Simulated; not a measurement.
# RbBiS2: how settings move the results

One table from this session's results is given with a row withheld; the runs are named, their logs left out.

Method: DFT PBE, scalar-relativistic, plane waves, PAW.

1 further run of the same task is left out (it didn't finish).

## Starting point

Symmetry: R-3m, No. 166, trigonal system. The conventional cell has a = 4.155 Å, b = 4.155 Å, c = 23.142 Å, α = 90.00°, β = 90.00°, γ = 120.00°. Rb (site symmetry -3m) is surrounded by 6 S at 3.33 Å. Bi (site symmetry -3m) is surrounded by 6 S at 2.86 Å. S (site symmetry 3m) has 3 Bi at 2.86 Å and 3 Rb at 3.33 Å as nearest neighbours.

Structure file:

```
CELL_PARAMETERS angstrom
2.07775 1.19959 7.71385
-2.07775 1.19959 7.71385
0.00000 -2.39917 7.71385
ATOMIC_POSITIONS crystal
Rb 0.50000 0.50000 0.50000
Bi 0.00000 0.00000 0.00000
S 0.73385 0.73385 0.73385
S 0.26615 0.26615 0.26615
```

Source of the structure: the Materials Project (structure only). It is taken as it stands there.

Set-up of the first run:

Contents of input.yaml:

```yaml
crystal:
  lattice:
    - [2.0777462497, 1.1995873565, 7.7138507883]
    - [-2.0777462497, 1.1995873565, 7.7138507883]
    - [0.0, -2.3991747131, 7.7138507883]
  atoms:
    - { symbol: Rb, position: [0.5, 0.5, 0.5] }
    - { symbol: Bi, position: [0.0, 0.0, 0.0] }
    - { symbol: S, position: [0.73384964, 0.73384964, 0.73384964] }
    - { symbol: S, position: [0.26615036, 0.26615036, 0.26615036] }
basis:
  ecutwfc: 420
kpoints:
  mp_grid: { grid: [6, 6, 6] }
hamiltonian:
  xc: pbe
scf:
  occupations: { method: gaussian, width: 0.1 }
output:
  forces: true
  stress: true
  eigenvalues: true
```

Steps of the session up to this table: Quick check of gap, pressure and forces; The base run, for reference; K-point mesh: 3×3×3; K-point mesh set to 6×6×6; K-point mesh set to 12×12×12.

One of the session's tables, all rows but one given; the rest of the session is left out.

It belongs to the step «What the k-point mesh changes». 

| mesh | ΔE (meV/atom) | largest change of a force component (eV/Å) | gap on the mesh (eV) |
| --- | --- | --- | --- |
| 3×3×3 | 7.34 | 0.013 | 1.448 |
| 6×6×6 | 0.78 | 0.004 | 1.398 |
| 9×9×9 | ? | ? | ? |
| 12×12×12 | 0.00 | 0.000 | 1.381 |

**Question.** Estimate the row for 9×9×9.

**Answer.** ΔE (meV/atom): 0.02; largest change of a force component (eV/Å): 0.000; gap on the mesh (eV): 1.389. In the column «ΔE (meV/atom)» it lies between 12×12×12 (0.00) and 6×6×6 (0.78).

Timing: 6 of the runs behind this (PBE single point; inputs of 4 atoms) needed 1.5 to 22 s of wall time each (median 4.5 s), on 2 threads (processor not recorded). The program was a development build.
